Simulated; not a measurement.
Write the native input for the program that does the following.

```
Task                : relaxation of cell and atoms
Functional          : PBE
Dispersion          : D3(BJ)
Potentials or basis : built-in PAW
Cutoff              : 420 eV (not typed: the program's choice for these potentials)
k mesh              : 10 × 10 × 10
Occupations         : fermi-dirac, width 0.05 eV
Spin                : no spin polarisation
```

The system is HgF.

```xyz
4
Lattice="-1.8300 1.8300 5.4500 1.8300 -1.8300 5.4500 1.8300 1.8300 -5.4500" Properties=species:S:1:pos:R:3 pbc="T T T"
Hg    0.0000    0.0000    9.6901
Hg    0.0000    0.0000    1.2099
F     0.0000    0.0000    7.3793
F     0.0000    0.0000    3.5207
```

One way to write it, as run:

input.yaml

```yaml
crystal:
  lattice:
    - [-1.83, 1.83, 5.45]
    - [1.83, -1.83, 5.45]
    - [1.83, 1.83, -5.45]
  atoms:
    - { symbol: Hg, position: [0.889, 0.889, 0.0] }
    - { symbol: Hg, position: [0.111, 0.111, 0.0] }
    - { symbol: F, position: [0.677, 0.677, 0.0] }
    - { symbol: F, position: [0.323, 0.323, 0.0] }
hamiltonian:
  xc: pbe
  pseudopotentials: { kind: paw }
  dispersion: d3bj
kpoints:
  mp_grid: { grid: [10, 10, 10] }
scf:
  occupations: { method: fermi_dirac, width: 0.05 }
output:
  forces: true
  stress: true
  eigenvalues: true
  write_density: true
  write_potential: true
  elf: true
  volumetric_format: npy
relax:
  f_tol: 0.01
  max_steps: 40
  cell: { stress_tol: 0.05 }
```

Potentials or basis: built-in PAW.

Run with:

```sh
$ dft run input.yaml --threads 2 --pin off --max-ram 5632MiB --backend cpu --events-out ev --progress --plain --runs-dir out
```

It gave:

The relaxed volume is 19.22 Å³/atom. The relaxed cell is a = 6.082 Å, b = 6.082 Å, c = 6.082 Å, α = 144.11°, β = 144.11°, γ = 51.66°. The space group after relaxing (to 0.05 Å) is I4/mmm (No. 139), the energy gained by relaxing is 58.7 meV/atom and the ionic steps are 10. The pressure after relaxing is 0.0 GPa. The band gap on the k mesh is 1.73 eV, indirect (least direct gap 2.53 eV).

Caveat: the plane-wave basis is chosen anew once the cell has moved, so the energies of steps on either side of that aren't comparable; the pressure holds a Pulay correction of +0.4 GPa for the finite cutoff; spin-orbit coupling is left out, which moves the levels of the heavy elements.

Run time: 79 s on 2 threads of Arm Neoverse V1, with other jobs on the host, peak memory 0.54 GiB.
